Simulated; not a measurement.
The system is Ba2NF.

```
Ba F N
1.0
     2.01082    1.16095    6.67510
    -2.01082    1.16095    6.67510
     0.00000   -2.32190    6.67510
Ba F N
2 1 1
Direct
  0.24236 0.24236 0.24236
  0.75764 0.75764 0.75764
  0.00000 0.00000 0.00000
  0.50000 0.50000 0.50000
```

The cell comes from a database or a generator and needn't be the stable form of this composition.

Base run:

- Program: an electronic-structure code
- Functional: PBE0
- Potentials or basis: built-in PAW
- Cutoff: 420 eV (not typed: the program's choice for these potentials)
- k mesh: 5 × 5 × 5
- Occupations: fermi-dirac, width 0.05 eV
- Spin: no spin polarisation

Its results: band gap on the k mesh 2.83 eV, indirect (least direct gap 2.90 eV); pressure -1.3 GPa; largest force 0.334 eV/Å.

The run is repeated on the same cell with these changes: functional from PBE0 to HSE06. What comes out?

Band gap on the k mesh 2.11 eV, indirect (least direct gap 2.18 eV); pressure -1.3 GPa; largest force 0.344 eV/Å.

Caveats: odd divisions of the mesh miss points on the zone boundary, where band edges often lie, so the gap on the mesh can be too wide; spin-orbit coupling is left out, which moves the levels of the heavy elements; the PAW data sets come from PBE, with cores solved anew for the run's functional, which leaves a small shift of forces and pressure; the density of states is complete only up to the lowest level of the last band computed; the thresholds are loose for stress.

A k mesh can miss the band edges.

Of two timed runs behind this (inputs of 4 atoms), the shorter took 51 s of wall time and the longer 54 s, on 2 threads of Intel Xeon 6975P-C (Granite Rapids). Launch command: `dft run input.yaml --threads 2 --pin off --max-ram 5632MiB --backend cpu --events-out ev --progress --plain --runs-dir out`. The hosts were shared with other jobs. The program was a development build.
